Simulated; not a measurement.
The system is SbAs.

```xyz
2
Lattice="2.0327 1.1736 3.7166 -2.0327 1.1736 3.7166 0.0000 -2.3472 3.7166" Properties=species:S:1:pos:R:3 pbc="T T T"
Sb    0.0000    0.0000    8.5954
As    0.0000    0.0000    2.5544
```

The cell is a database's computed one.

- Program: an electronic-structure code
- Task: phonons
- Functional: PBEsol
- Potentials or basis: built-in PAW
- Cutoff: 420 eV (not typed: the program's choice for these potentials)
- k mesh: 6 × 6 × 6
- Occupations: fermi-dirac, width 0.05 eV
- Spin: no spin polarisation
- q mesh: 2 × 2 × 2
- Path: [["G", "L", "B1"], ["B", "Z", "G", "X"], ["Q", "F", "P1", "Z"], ["L", "P"]]
- Points for each segment of the path: 8

Question: Is this structure dynamically stable at this level, and how far does the spectrum reach?

Answer: Yes, as far as this q mesh shows: no mode on the path is imaginary. The highest frequency is 202 cm⁻¹.

A q mesh this small can miss soft modes between its points.

Caveat: the q mesh is small, so phonon branches between its points and thermal values are rough.

Timing: the PBEsol phonon run behind this needed 2.2 min of wall time on 2 threads of Intel Xeon at 2.5 GHz (Skylake/Cascade Lake), with a peak memory of 0.67 GiB. The host was shared, so the time is rough. The program was a development build.
